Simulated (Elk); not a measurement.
## Sb: single point with PBE

Slab: Sb, a slab with vacuum.

```xyz
5
Lattice="3.3690 0.0000 0.0000 -1.6845 2.9176 0.0000 0.0000 0.0000 25.6600" Properties=species:S:1:pos:R:3 pbc="T T T"
Sb    0.0000    1.9451    7.5000
Sb    1.6845    0.9725   10.1650
Sb    0.0000    1.9451   12.8300
Sb    1.6845    0.9725   15.4950
Sb    0.0000    1.9451   18.1600
```

The cell isn't the ideal one: the (0 0 1) slab of Sb, cut from the database cell, not relaxed.

- Program: Elk 11.2.3 (patched build)
- Task: single point
- Functional: PBE
- Potentials or basis: APW+lo
- rgkmax: 8
- k mesh: 6 × 6 × 1
- Occupations: fermi-dirac, width 0.05 eV
- Spin: no spin polarisation

The largest force is 0.650 eV/Å. The band gap on the k mesh is none (metal or under the smearing width). The work function is 4.20 eV and the density of states at the Fermi level is 7.58 states/eV per cell.

Forces in eV/Å, atoms in the order of the input:
```
Sb   0.000  0.000  0.115
Sb   0.000  0.000 -0.650
Sb   0.000  0.000  0.000
Sb   0.000  0.000  0.650
Sb   0.000  0.000 -0.115
```

Levels at points of the mesh, in eV from the Fermi level:
| k point | band 35 | band 36 | band 37 | band 38 | band 39 | band 40 |
| --- | --- | --- | --- | --- | --- | --- |
| (0.00, 0.00, 0.00) | 3.18 | 3.34 | 3.34 | 3.65 | 3.76 | 3.76 |
| (0.50, 0.00, 0.00) | -3.41 | -1.75 | -0.17 | 0.18 | 0.27 | 0.76 |

Wall time 61 s on 8 threads of Arm Neoverse V2, on a shared host, peak memory 0.76 GiB.

Caveat: levels beside a vacuum are less certain in this program; with lmaxo under 10 this program's forces and energies of distorted or low-symmetry cells aren't converged; forces at this basis size can be off by some per cent; some core charge leaks from the spheres. Spin-orbit coupling is left out, which matters for the levels of Sb.
